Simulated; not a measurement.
## Nb₃Si: frozen-core PAW against all-electron methods

```yaml
crystal:
  lattice:
    - [4.17780, 0.00000, 0.00000]
    - [0.00000, 4.17780, 0.00000]
    - [0.00000, 0.00000, 4.22000]
  atoms:
    - { symbol: Nb, position: [0.00000, 0.50000, 0.50000] }
    - { symbol: Nb, position: [0.50000, 0.00000, 0.50000] }
    - { symbol: Nb, position: [0.50000, 0.50000, 0.00000] }
    - { symbol: Si, position: [0.00000, 0.00000, 0.00000] }
```

Atoms are numbered in the order listed.

The conventional cell has a = 4.178 Å, b = 4.178 Å, c = 4.220 Å, α = 90.00°, β = 90.00°, γ = 90.00°. Around Nb (atom 1) lie 8 Nb at 2.95 to 2.97 Å and 4 Si at 2.97 Å. Around Nb (atom 3) lie 4 Si at 2.95 Å and 8 Nb at 2.97 Å. Si (atom 4) is surrounded by 12 Nb at 2.95 to 2.97 Å.

The geometry is COD entry 1538028, unchecked; take it as a test cell. The listed cell was then made from it by scaling, straining or moving an atom.

Spin polarisation is left out, and whether a magnetic state lies lower isn't shown here.

Levels of theory: DFT, LDA, PAW with the program's default frozen-core files, scalar-relativistic; DFT, LDA, all-electron LAPW, scalar-relativistic.

For PAW: a Γ-centred 8×8×8 k mesh, Fermi–Dirac smearing of 0.05 eV, cutoff 420 eV, no spin polarisation; the PAW files were made with PBE, and the program remakes their frozen cores for this functional. LAPW targets a basis error of 1 meV/atom. The runs share mesh, smearing and spin set-up. Plane-wave (PAW) pressures include the program's estimate of the Pulay term.

Stress and pressure are positive in compression.

The change that made this cell: equal xx and yy strain of -1 %.

PAW results:

```json
{"quantity": "pressure (GPa)", "PAW": "-20.81"}
{"quantity": "stress xx (GPa)", "PAW": "-21.11"}
{"quantity": "stress zz (GPa)", "PAW": "-20.22"}
```

(1) What does LAPW (all electrons) give for the same quantities?

Answers

(1) 
```
       quantity    LAPW
 pressure (GPa)  -20.82
stress xx (GPa)  -21.12
stress zz (GPa)  -20.22
```

Timing: of two timed runs behind this (inputs of 4 atoms), the shorter needed 4 s of wall time and the longer 36 s, on one thread of Intel Xeon 6975P-C (Granite Rapids). Launch command: `dft run input.yaml --threads 1 --pin off --max-ram 4096MiB --backend cpu --events-out ev --progress --plain --runs-dir out`. The hosts were shared, so the times are rough. The program was a development build.
